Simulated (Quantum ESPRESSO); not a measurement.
A run of Quantum ESPRESSO 7.5:

Contents of pw.in:

```
&CONTROL
  calculation = 'scf'
  prefix = 'pwscf'
  outdir = './tmp'
  pseudo_dir = './pseudo'
  tprnfor = .true.
  tstress = .true.
  disk_io = 'nowf'
/
&SYSTEM
  ibrav = 0
  nat = 6
  ntyp = 3
  ecutwfc = 55
  ecutrho = 440
  nbnd = 34
  occupations = 'smearing'
  smearing = 'fd'
  degauss = 0.00367493
/
&ELECTRONS
  conv_thr = 1.2d-09
  electron_maxstep = 120
  mixing_beta = 0.5
/
ATOMIC_SPECIES
Zn    65.3800 Zn_pbe_v1.uspp.F.UPF
S     32.0600 s_pbe_v1.4.uspp.F.UPF
O     15.9990 O.pbe-n-kjpaw_psl.0.1.UPF
CELL_PARAMETERS angstrom
   0.0000000000    3.8728039823    3.8728039823
   3.8728039823    0.0000000000    3.8728039823
   3.8728039823    3.8728039823    0.0000000000
ATOMIC_POSITIONS crystal
Zn     0.7500000000    0.7500000000    0.7500000000
S      0.0000000000    0.0000000000    0.0000000000
O      0.3248795800    0.8917068067    0.8917068067
O      0.8917068067    0.3248795800    0.8917068067
O      0.8917068067    0.8917068067    0.8917068067
O      0.8917068067    0.8917068067    0.3248795800
K_POINTS automatic
6 6 6 0 0 0
```

Potentials or basis: SSSP 1.3 efficiency PBE.

The run is started by

```sh
$ OMP_NUM_THREADS=1 pw.x -in pw.in > pw.out
```

Hardware: 1 thread of Arm Neoverse V1, with other jobs on the host.

**Question.** Estimate the wall time of this run.

**Answer.** Wall time 100 s on 1 thread of Arm Neoverse V1, on a shared host, peak memory 0.52 GiB. Counts: scf iterations 11, bands 34, k points 16, g dense 122445.
